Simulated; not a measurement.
# Al₂O₃: a faulty run and its cure

Intended: Al₂O₃, LDA, plane waves and PAW. The input:

```yaml
crystal:
  lattice:
    - [1.500843248, 0.8665122532, 5.76671378]
    - [-1.500843248, 0.8665122532, 5.76671378]
    - [0.0, -1.7330245065, 5.76671378]
  atoms:
    - { symbol: Al, position: [0.80706128, 0.80706128, 0.80706128] }
    - { symbol: Al, position: [0.30673961, 0.30673961, 0.30673961] }
    - { symbol: O, position: [0.97182741, 0.97182741, 0.97182741] }
    - { symbol: O, position: [0.41787587, 0.41787587, 0.41787587] }
    - { symbol: O, position: [0.19349481, 0.19349481, 0.19349481] }
basis:
  ecutwfc: 420
kpoints:
  mp_grid: { grid: [12, 12, 12] }
hamiltonian:
  xc: lda
scf:
  occupations: { method: gaussian, width: 0.02 }
  max_iter: 2
  convergence: { accept_max_iter: true }
  initial_density: { chi_scale: 0, normalization: atom }
output:
  forces: true
  stress: true
  eigenvalues: true
```

Command:

```bash
dft run input.yaml --threads 1 --pin off --max-ram 2560MiB --backend cpu --events-out ev --progress --plain --runs-dir out
```

From the log (HF is the Harris–Foulkes energy, dr2 the density residual in eV):

```text
Warning: output.stress: scf.convergence.accept_max_iter lets an SCF close with its threshold on dr2 unmet. What such a close leaves in the stress no threshold then bounds, and a free energy that looks settled does not show it. To mend it, remove scf.convergence.accept_max_iter
basis.fft_grid_basis auto: the FFT boxes are laid along the combinations [[1, 0, -1], [0, 1, -1], [0, 0, 1]] of the cell's own vectors, 3.002, 3.002 and 6.021 Å long. The dense box has 24×24×45 points. Along the cell's own vectors, as sized, it would have 45×45×45, 3.52 times as many. Of the 6 symmetry operations that the crystal satisfies within crystal.symmetry.tolerance (time reversal apart …
Pseudopotential: Al, paw, valence charge 3, recommended cutoff 420 eV (normal)
Pseudopotential: O, paw, valence charge 6, recommended cutoff 420 eV (normal)
Crystal: 5 atoms, lattice volume = 44.998 Å³
Basis set: ecut = 420 eV, 841 PW (Γ), FFT grids on a1−a3, a2−a3, a3
Bands: 17, of which v1, the nominal top of the filled ones, is band 12 counted from 1 (11 counted from 0)
Symmetry: 6 space group operations
Space group: R3m (ITA 160), of the structure as read, at distance tolerance 3.6e-5 Å
k-points: 189 of 1728 (time reversal used)
PAW frozen core: Al, regenerated for the run's functional, and the local potential with it (the file was generated under x = pbe(κ = 0.804, μ = 0.2195), c = pbe(β = 0.0667))
PAW frozen core: O, regenerated for the run's functional, and the local potential with it (the file was generated under x = pbe(κ = 0.804, μ = 0.2195), c = pbe(β = 0.0667))
Initial density: superposition of atomic densities
SCF iter   1: HF=-2703.748524 eV  Δρ=1.73e-1  dr2=1.31e1
SCF iter   2: F=-2699.300035 eV  HF=-2699.523337 eV  Δρ=4.31e-2  dr2=4.63e-1
stopped at the declared iteration budget: scf.max_iter = 2 spent with dr2 = 4.6e-1 eV against the standard gate 1.0e-7 eV (scf.convergence.accept_max_iter; the run is reported unconverged — every observable carries the unconverged density's error)
SCF 1 stopped at its iteration budget after 2 iterations (unconverged): F = -2699.300035 eV  dr2 = 4.63e-1
SCF stopped at the declared iteration budget after 2 iterations (unconverged)
Free energy (F): -2699.300035 eV
E sigma→0 (E₀):  -2699.300035 eV
Fermi energy:    9.373009 eV
--- Forces (eV/Å), atoms counted from 1 ---
  atom   1  Al    -0.00000000     0.00000000    -0.02905030
  atom   2  Al     0.00000000    -0.00000000     0.02623872
  atom   3  O      0.00000000     0.00000000    -0.01655534
  atom   4  O     -0.00000000     0.00000000    -0.14798497
  atom   5  O      0.00000000    -0.00000000     0.17017715
--- Stress (GPa, compression-positive) ---
       -3.812140       0.000000       0.000000
        0.000000      -3.812140       0.000000
        0.000000       0.000000      -5.930428
  P = ⅓ Tr σ = -4.5182 GPa (-45.182 kbar)
```

Question: What is the cause?
A. Starting moments without spin polarisation
B. No spin polarisation on a magnet
C. Fixed occupations on a metal
D. Two atoms' positions swapped
E. An unconverged density accepted at the iteration limit

Answer: E. The numbers come from a density that isn't self-consistent. The cure is a higher limit and no acceptance.

The change to the input (which also takes the starting density of the reference run):

```diff
 scf:
-  max_iter: 2
-  convergence: { accept_max_iter: true }
-  initial_density: { chi_scale: 0, normalization: atom }
```

The mended run converges, with a pressure of -3.91 GPa, a largest force of 0.019 eV/Å, a gap on the mesh of 4.22 eV.

The mended run took 23 s on 1 thread of Arm Neoverse V1, on a shared host, peak memory 0.41 GiB.

This form isn't the usual stable structure of the compound.